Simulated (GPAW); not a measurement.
MnPt:

```
Pt Mn
1.0
     5.66000    0.00000    0.00000
     0.00000    2.83000    0.00000
     0.00000    0.00000    3.66000
Pt Mn
2 2
Cartesian
  1.4150 1.4150 1.8300
  4.2450 1.4150 1.8300
  0.0000 0.0000 0.0000
  2.8300 0.0000 0.0000
```

Base run:

- Program: GPAW 26.7.0
- Functional: PBEsol
- Potentials or basis: PAW data sets generated in the run's folder for this functional
- Cutoff: 600 eV
- Basis: pw
- k mesh: 4 × 7 × 5
- Occupations: fermi-dirac, width 0.05 eV
- Spin: no spin polarisation

Its results: band gap on the k mesh none (metal or under the smearing width); pressure -28.4 GPa.

Task: The run is repeated on the same cell with these changes: spin from no spin polarisation to collinear spin, antiferromagnetic start. What comes out?

Result: Band gap on the k mesh none (metal or under the smearing width); pressure -6.6 GPa; net moment 0.00 μB per cell; site moments Pt -0.00; Mn +3.57, -3.57 μB.

Caveats: the pressure on the cell as given is tens of GPa (some runs).

Of two timed runs behind this (PBEsol single point; inputs of 4 atoms), the shorter took 99 s of wall time and the longer 2.9 min, on one thread of Arm Neoverse V1. The hosts were shared with other jobs.
